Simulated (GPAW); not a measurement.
Runs of GPAW 26.7.0 on Cd. It takes space group Im-3m (No. 229, cubic). Conventional cell: a = 3.569 Å, b = 3.569 Å, c = 3.569 Å, α = 90.00°, β = 90.00°, γ = 90.00°. Around Cd (site symmetry m-3m) lie 8 Cd at 3.09 Å. This isn't the form of Cd at room conditions, which is hcp.

| task | level | potentials or basis | spin | cell | k mesh | optimizer | fmax | max steps | convergence | band path | gap on the mesh (eV) | pressure (GPa) | relaxed volume (Å³/atom) |
| --- | --- | --- | --- | --- | --- | --- | --- | --- | --- | --- | --- | --- | --- |
| relaxation of cell and atoms | PBEsol | PAW data sets generated in the run's folder for this functional, pw | off | relaxed | 10 × 10 × 10 | BFGS | 0.02 eV/Å | 60 | density=1e-05 forces=0.0001 | - | none | 0.0 | 21.05 |
| relaxation of cell and atoms | PBE | GPAW PAW data sets (gpaw-data 1.2.1), pw | off | relaxed | 7 × 7 × 7 | BFGS | 0.02 eV/Å | 60 | density=1e-05 forces=0.0001 | - | none | 0.0 | (b) |
| band structure | PBE | GPAW PAW data sets (gpaw-data 1.2.1), pw | SOC, no magnetisation | as given | 7 × 7 × 7 | - | - | - | - | GHNGPH,PN | - | 0.2 | - |
| relaxation of cell and atoms | revPBE | the program's PAW data sets (release 1.2.1) made for this functional, pw | off | relaxed | 10 × 10 × 10 | BFGS | 0.02 eV/Å | 60 | density=1e-05 forces=0.0001 | - | none | 0.0 | 24.34 |
| relaxation of cell and atoms | PBE | GPAW PAW data sets (gpaw-data 1.2.1), pw | off | relaxed | 10 × 10 × 10 | BFGS | 0.02 eV/Å | 60 | density=1e-05 forces=0.0001 | - | none | 0.0 | 23.15 |
| band structure | PBE | GPAW PAW data sets (gpaw-data 1.2.1), pw | off | as given | 7 × 7 × 7 | - | - | - | - | GHNGPH,PN | - | 0.2 | - |
| relaxation of cell and atoms | LDA | the program's PAW data sets (release 1.2.1) made for this functional, pw | off | relaxed | 10 × 10 × 10 | BFGS | 0.02 eV/Å | 60 | density=1e-05 forces=0.0001 | - | none | -0.1 | 20.09 |
| relaxation of cell and atoms | BLYP | PAW data sets generated in the run's folder for this functional, pw | off | relaxed | 10 × 10 × 10 | BFGS | 0.02 eV/Å | 60 | density=1e-05 forces=0.0001 | - | none | 0.0 | (a) |

Alike in all rows: cutoff (eV) 600; smearing fermi-dirac 0.05 eV.

Problem. Fill in the values left out.

Solution. (a) 27.40; (b) 22.95.

Caveats: the real-space grid changes only in steps as the cell moves (some runs); spin-orbit coupling was added after a scalar SCF, so levels and gaps hold it while energy, forces, pressure and moments don't (some runs); this program's spin-orbit splittings come out too wide for heavy elements (some runs); the volume moved by over 15 % at a fixed basis, so the end points are rough (some runs).

A k mesh can miss the band edges, and rows without SOC leave out spin-orbit coupling on Cd.

A gap of «none» marks a metal or a gap under the smearing width.

Wall time of the runs: PBE band structure (2 runs), 11 s each; PBE cell relaxation (2 runs), 10 to 22 s each; revPBE cell relaxation, 29 s; BLYP cell relaxation, 36 s; LDA cell relaxation, 37 s; PBEsol cell relaxation, 38 s. They ran on one thread of Arm Neoverse V2. The times give a sense of scale, and aren't a controlled comparison. The hosts were shared with other jobs.
